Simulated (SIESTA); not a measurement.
Li3Sb:

```
CELL_PARAMETERS angstrom
0.00000 3.27246 3.27246
3.27246 0.00000 3.27246
3.27246 3.27246 0.00000
ATOMIC_POSITIONS crystal
Sb 0.00000 0.00000 0.00000
Li 0.25000 0.25000 0.25000
Li 0.75000 0.75000 0.75000
Li 0.50000 0.50000 0.50000
```

The cell comes from a database or a generator and needn't be the stable form of this composition.

Base run:

```yaml
Program: SIESTA 5.4.2
Functional: LDA
Potentials_or_basis: PseudoDojo 0.4 standard (LDA files)
Basis: DZP (energy shift 0.003 Ry; two zetas on semicore shells)
Grid_cutoff: 800 Ry
Energy_shift: 0.003 Ry
k_mesh: 7 × 7 × 7
Occupations: fermi-dirac, width 0.05 eV
Spin: no spin polarisation
```

Its results: band gap on the k mesh 0.81 eV, indirect (least direct gap 2.22 eV); pressure -2.1 GPa.

The run is repeated on the same cell with these changes: functional from LDA to PBEsol; potentials or basis from PseudoDojo 0.4 standard (LDA files) to PseudoDojo 0.4 standard (PBEsol files). What comes out?

Band gap on the k mesh 0.78 eV, indirect (least direct gap 2.24 eV); pressure -0.4 GPa.

Caveats: spin-orbit coupling is left out, which moves the levels of the heavy elements; the mesh misses the band edges, which the band path finds closer together; the basis of atomic orbitals isn't converged, which shifts pressures, moduli and gaps.

Wall time of the runs with 4 atoms in the input: LDA band structure, 75 s; PBEsol band structure, 77 s. They ran on one thread of Arm Neoverse V2. Launch command: `siesta < Li3Sb.fdf > Li3Sb.out 2>&1`. Each time covers all that its run computed. The hosts were shared with other jobs, which can slow a run.
